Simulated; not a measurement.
# MnBr2 as a host for K

Computed with DFT r2SCAN, scalar-relativistic, plane waves, PAW.

Plane waves to 500 eV, a k mesh through Γ of 6×6×4 on the computed 3-atom cell and Gaussian smearing (0.02 eV); collinear spin from starting moments 4.97 0 0 μB for the host; each changed cell takes a mesh and smearing chosen by its own gap and starts from the host's moments or customary ones, or runs without spin. Cells and atoms are relaxed to the nearest stationary point that keeps the symmetry of their start (forces under 0.02 to 0.04 eV/Å, stress under 0.1 to 0.2 GPa); energies are at zero smearing, without zero-point or thermal terms.

Relaxed host (gap on the mesh 2.63 eV):

```
CELL_PARAMETERS angstrom
3.86995 0.00000 0.00000
-1.93497 3.35147 0.00000
0.00000 0.00000 6.51267
ATOMIC_POSITIONS crystal
Mn 0.00000 0.00000 0.00000
Br 0.33333 0.66667 0.23154
Br 0.66667 0.33333 0.76846
```

Cases: (1) 1 K in a 1×1×1 repeat of the cell, at (0.000 0.000 0.500) in fractions of that repeat, 2.84 Å from the nearest atom of the relaxed host.

Give the energy per K taken from K metal (negative: uptake is favourable), the mean voltage, the swelling and the final surroundings.

```tsv
case	formula	energy per K (eV)	mean voltage (V)	ΔV (%)	principal strains (%)	nearest host atoms of the first K	gap (eV)	moment (μB/cell)
1	KMnBr2	-0.08	0.08	+32.7	+10.1 +9.8 +9.8	8 (BrMn) from 3.27 Å	0	4.2
```

Each ion keeps what symmetry its start has, so a lower place off a symmetric site can be missed, above all for H.

Voltages count 1 electron per K and hold for the ions inside the host, not for its break-up into other phases.

Relaxed structure of case 1:

```
Mn Br K
1.0
     4.24907    0.00000    0.00000
    -2.12454    3.67980    0.00000
     0.00000    0.00000    7.17040
Mn Br K
1 2 1
Direct
  0.00000 0.00000 0.00000
  0.33333 0.66667 0.19802
  0.66667 0.33333 0.80198
  0.00000 0.00000 0.50000
```

The state reached may not be the lowest one. The cell holds one magnetic atom, so it can only be ferromagnetic; an antiferromagnetic order may lie lower. Each cell of MnBr2 holds layers, and where no dispersion correction was added their binding is poorly described.

Cost: 2 runs of about 2.7 core-minutes in all, on Intel Xeon Platinum 8581C (Emerald Rapids) (shared hosts).